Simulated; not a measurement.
**Deforming NaHg2**

```yaml
crystal:
  lattice:
    - [5.02900, 0.00000, 0.00000]
    - [-2.51450, 4.35524, 0.00000]
    - [0.00000, 0.00000, 3.23040]
  atoms:
    - { symbol: Na, position: [0.00000, 0.00000, 0.00000] }
    - { symbol: Hg, position: [0.33333, 0.66667, 0.50000] }
    - { symbol: Hg, position: [0.66667, 0.33333, 0.50000] }
```

Atoms are numbered in the order listed.

The cell is COD entry 2310236, as deposited and not checked against the literature; nothing was relaxed.

Spin–orbit coupling is left out, though it moves levels of the heavy atoms by tenths of an eV or more.

Level of theory: DFT, PBEsol, all-electron LAPW, scalar-relativistic.

Numerical set-up: a Γ-centred 8×8×10 k mesh, Fermi–Dirac smearing of 0.05 eV, basis error target 1 meV/atom, no spin polarisation.

The unchanged cell is at -0.14 GPa.

In a metal, stresses and small energies carry noise from the k mesh.

x, y and z are the Cartesian axes of the cell as listed; fractional coordinates follow a strain, and an engineering shear is twice the off-diagonal strain component.

**Question.** With this change (equal xy, yz and zx engineering shear strains of -2 %), what becomes of the energy and stress and forces?

**Answer.** Energy change under 1 meV/atom; stress change (xx, yy, zz, yz, xz, xy) 0.01, -0.01, 0.02, 0.13, 0.13, 0.42 GPa, compression positive; change of the force on Hg2 (0.062, 0.002, -0.002) eV/Å.

**Question.** With this change (equal xy, yz and zx engineering shear strains of -1 %), what becomes of the energy and stress and forces?

**Answer.** Energy change under 1 meV/atom; stress change (xx, yy, zz, yz, xz, xy) 0.00, 0.00, 0.01, 0.06, 0.05, 0.20 GPa, compression positive; change of the force on Hg2 (0.032, 0.001, -0.001) eV/Å.

**Question.** With this change (equal xy, yz and zx engineering shear strains of +1 %), what becomes of the energy and stress and forces?

**Answer.** Energy change under 1 meV/atom; stress change (xx, yy, zz, yz, xz, xy) 0.00, -0.01, 0.01, -0.05, -0.05, -0.19 GPa, compression positive; change of the force on Hg3 (0.032, -0.001, 0.001) eV/Å.

With equal xy, yz and zx engineering shear strains of +2 %: energy change under 1 meV/atom; stress change (xx, yy, zz, yz, xz, xy) 0.01, -0.01, 0.02, -0.12, -0.11, -0.40 GPa, compression positive; change of the force on Hg2 (-0.063, 0.002, -0.002) eV/Å.

Run times: 5 timed runs behind this (inputs of 3 atoms) took 2 to 2.7 min of wall time each (median 2.5 min), on one thread of Arm Neoverse V1 or Intel Xeon 6975P-C (Granite Rapids). Launch command: `dft run input.yaml --threads 1 --pin off --max-ram 4096MiB --backend cpu --events-out ev --progress --plain --runs-dir out`. The hosts were shared with other jobs. The program was a development build.
